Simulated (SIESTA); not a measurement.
TaC:

```
Ta C
1.0
     0.00000    2.22300    2.22300
     2.22300    0.00000    2.22300
     2.22300    2.22300    0.00000
Ta C
1 1
Direct
  0.00000 0.00000 0.00000
  0.50000 0.50000 0.50000
```

Base run:

```yaml
Program: SIESTA 5.4.2
Functional: PBE
Potentials_or_basis: PseudoDojo 0.4 standard (PBE files, fully relativistic)
Basis: DZP (energy shift 0.003 Ry; two zetas on semicore shells)
Grid_cutoff: 800 Ry
Energy_shift: 0.003 Ry
k_mesh: 10 × 10 × 10
Occupations: fermi-dirac, width 0.05 eV
Spin: non-collinear spin, zero start, spin-orbit coupling
Starting_moments: "[[0.0, 0.0, 0.0], [0.0, 0.0, 0.0]] μB"
```

Its results: band gap on the k mesh none (metal or under the smearing width); pressure 6.2 GPa.

Question: The run is repeated on the same cell with these changes: potentials or basis from PseudoDojo 0.4 standard (PBE files, fully relativistic) to PseudoDojo 0.4 standard (PBE files); spin from non-collinear spin, zero start, spin-orbit coupling to no spin polarisation. What comes out?

Answer: Band gap on the k mesh none (metal or under the smearing width); pressure 10.4 GPa.

Caveats: short orbitals over semicore shells can move pressures by several GPa; the basis of atomic orbitals isn't converged, which shifts pressures, moduli and gaps; spin-orbit coupling is left out, which moves the levels of the heavy elements (some runs).

Wall times with 2 atoms in the input: PBE band structure, 61 s; PBE band structure with spin-orbit coupling, 3.2 min. They ran on one thread of Arm Neoverse V2. Launch command of the longer: `siesta TaC.fdf > TaC.out 2>&1`. The times give a sense of scale, and aren't a controlled comparison. The hosts were shared with other jobs, which can slow a run.
